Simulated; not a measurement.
## Notes on LuNi5

```
Lu Ni
1.0
     4.90175    0.00000    0.00000
    -2.45087    4.24504    0.00000
     0.00000    0.00000    4.02463
Lu Ni
1 5
Cartesian
  0.0000 0.0000 0.0000
  2.4509 0.0000 2.0123
  1.2254 2.1225 2.0123
  -1.2254 2.1225 2.0123
  -0.0002 2.8302 0.0000
  2.4506 1.4149 0.0000
```

The numbers come from plane-wave PAW DFT: PBE, spin-orbit coupling, 420 eV, 7×7×8 Γ-centred k points, cold occupations (width 0.1863 eV). Nothing was relaxed.

The state carries no moments; the state need not be the lowest.

Forces: The forces vanish by the symmetry of the sites.
Electronic structure: It is a metal, with about 8.4 states/eV a cell as the mean within 0.25 eV of the Fermi level, mostly Ni d (90 %).
Charges: Bader charges in e: Lu +1.63, Ni -0.36 to -0.30. In the mean Lu gives up most and Ni takes most.
Stress: The pressure is -6.8 GPa (compression positive), so with the atoms held at these fractions the cell would first shrink.

Origin: a database entry at a rescaled volume. Caveats: started without moments under time reversal, so no moment could form; wide smearing.

The run behind this (6 atoms in its input) took 3.2 min on 2 threads (processor not recorded). The program was a development build.
